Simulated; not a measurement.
## What DFT gives for K₂AgSb

```
K Ag Sb
1.0
     5.24791    4.16717    0.00000
     5.24791   -4.16717    0.00000
     0.00000    0.00000   -6.31358
K Ag Sb
4 2 2
Direct
  0.68220 0.97440 0.76000
  0.31780 0.02560 0.26000
  0.97440 0.68220 0.24000
  0.02560 0.31780 0.74000
  0.50230 0.50230 0.00000
  0.49770 0.49770 0.50000
  0.23700 0.76300 0.75000
  0.76300 0.23700 0.25000
```

Single point with r2SCAN, spin-orbit coupling. Cutoff 500 eV, PAW datasets, 4×4×4 Γ-centred k mesh, fermi-dirac filling (width 0.0622 eV).

The state carries no moments; the state need not be the lowest.

Q: Is the cell too large or too small?

A: The pressure is -0.1 GPa (compression positive), so with the atoms held at these fractions the cell is close to zero pressure.

Q: Metal or insulator? Give the gap.

A: The gap is 1.40 eV, indirect (the least direct gap found is 1.60 eV).

Q: What is the formation energy?

A: -0.50 eV an atom against the elements' usual phases (free molecules for gases, crystals otherwise, with no correction for O₂ or N₂), so it is bound against them; other compounds may still compete. Relaxing would lower it.

Q: Which atom feels the largest force, and which way?

A: The largest is on K1 (and as large on other atoms): 0.08 eV/Å, components (0.00, -0.02, 0.07). It makes 87° with the line to a nearest neighbour, Sb7 at 3.58 Å.

Q: Which element gives electrons and which takes them?

A: Bader charges in e: K +0.75, Ag -0.34, Sb -1.16. In the mean K gives up most and Sb takes most.

Origin: a database entry at a rescaled volume.

Cost: the run behind this (8 atoms in its input) took 4.6 min of wall time on 4 threads (processor not recorded). The program was a development build.
